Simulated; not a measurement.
**Calculated electric field gradients for SnO2**

The cell is a Materials Project structure (computed, not necessarily an observed phase), ions relaxed with PBE at fixed cell.

```yaml
crystal:
  lattice:
    - [4.76482, 0.00000, 0.00000]
    - [0.00000, 4.76482, 0.00000]
    - [0.00000, 0.00000, 3.20750]
  atoms:
    - { symbol: Sn, position: [0.50000, 0.50000, 0.50000] }
    - { symbol: Sn, position: [0.00000, 0.00000, 0.00000] }
    - { symbol: O, position: [0.19403, 0.80597, 0.50000] }
    - { symbol: O, position: [0.80597, 0.19403, 0.50000] }
    - { symbol: O, position: [0.30597, 0.30597, 0.00000] }
    - { symbol: O, position: [0.69403, 0.69403, 0.00000] }
```

Atoms are numbered from 1 in the order listed; like atoms form one site, named after its first atom.

Level of theory: DFT, r2SCAN, plane waves and PAW, scalar-relativistic, 500 eV cutoff, Γ-centred 7×7×10 k-points, Fermi–Dirac smearing 0.01 eV.

C_Q = eQV_zz/h, which is 24.18 MHz for Q = 1 b and V_zz = 10²¹ V/m²; η = (V_xx − V_yy)/V_zz. ν_Q = 3|C_Q|/[2I(2I − 1)].

¹⁷O: I = 5/2, Q = -25.58 mb. Q values from Pyykkö, Mol. Phys. 116, 1328 (2018).

Q: Which values are expected at the nuclei?

A: 

```json
{"site": "O", "atoms (order as listed)": "3, 4, 5, 6", "first shell": "3 Sn at 2.06–2.07 Å", "C_Q (MHz)": "6.51", "η": "0.11", "ν_Q (MHz)": "0.977"}
```

At O V_zz stands upright on the plane through its three neighbours (within 1°).

Sn has no stable isotope with a ground-state quadrupole moment in the table, so these sites are left out.

Without spin–orbit coupling (the program notes it for Sn) the gradients can shift by some per cent, and by up to a factor of two, as the program warns.

Hardware: 1 thread of Arm Neoverse N1 (aarch64; 36 cores open to the job, memory cap 3.0 GiB, no GPU), a shared host with a load of 0.9 a core. Wall time 45 s, CPU time 45 s, peak memory 0.56 GiB.
